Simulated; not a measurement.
Method: DFT PBE, scalar-relativistic, plane waves, PAW. Settings: cutoff 420 eV, Γ-centred meshes spaced at most about 0.3 Å⁻¹ (2π included), Gaussian smearing. No spin polarisation.

Temperature and zero-point effects are left out.

Two relaxed structures of PbO:

A.

```cif
data_structure
_symmetry_space_group_name_H-M 'Pca2_1'
_symmetry_Int_Tables_number 29
_cell_length_a 5.7130
_cell_length_b 6.2748
_cell_length_c 5.2138
_cell_angle_alpha 90.000
_cell_angle_beta 90.000
_cell_angle_gamma 90.000
_cell_volume 186.91
loop_
_atom_site_label
_atom_site_type_symbol
_atom_site_symmetry_multiplicity
_atom_site_Wyckoff_symbol
_atom_site_fract_x
_atom_site_fract_y
_atom_site_fract_z
_atom_site_occupancy
Pb1 Pb 4 a 0.47675 0.28777 0.76752 1
O1 O 4 a 0.10008 0.37829 0.85202 1
```

B.

```cif
data_structure
_symmetry_space_group_name_H-M 'Pnma'
_symmetry_Int_Tables_number 62
_cell_length_a 12.7707
_cell_length_b 3.5882
_cell_length_c 3.7638
_cell_angle_alpha 90.000
_cell_angle_beta 90.000
_cell_angle_gamma 90.000
_cell_volume 172.47
loop_
_atom_site_label
_atom_site_type_symbol
_atom_site_symmetry_multiplicity
_atom_site_Wyckoff_symbol
_atom_site_fract_x
_atom_site_fract_y
_atom_site_fract_z
_atom_site_occupancy
Pb1 Pb 4 c 0.14305 0.25000 0.19130 1
O1 O 4 c 0.81563 0.25000 0.43092 1
```

Question: Which is lower in energy, and by how much?

Answer: A is lower, by 27 meV/atom. A has space group Pca2_1 (No. 29), 23.4 Å³/atom and a gap of 2.35 eV on its mesh; B has space group Pnma (No. 62), 21.6 Å³/atom and a gap of 1.93 eV. In A, around Pb lie 3 O at 2.25–2.28 Å; around O lie 3 Pb at 2.25–2.28 Å. In B, around Pb lie 3 O at 2.25–2.35 Å; around O lie 3 Pb at 2.25–2.35 Å. Origin: A, reached from a Materials Project cell; B, invented. The lowest form computed isn't among them: it has the litharge type, space group P4/nmm (No. 129), 23.0 Å³/atom, is reached from a measured cell (COD) and lies 16 meV/atom below the best shown.

Weakly bound directions are ill-defined at this level, which has no dispersion term (Pca2_1, Pnma), and this can change margins and order among such cells. Spin–orbit coupling, which can matter for Pb, is left out. Kohn–Sham gaps at this level usually fall short of measured ones. The missing spin–orbit coupling can work the other way here. Cells relaxed within their symmetry can be saddle points. Some candidate types were left out of the draw beforehand, so a known form may be missing.
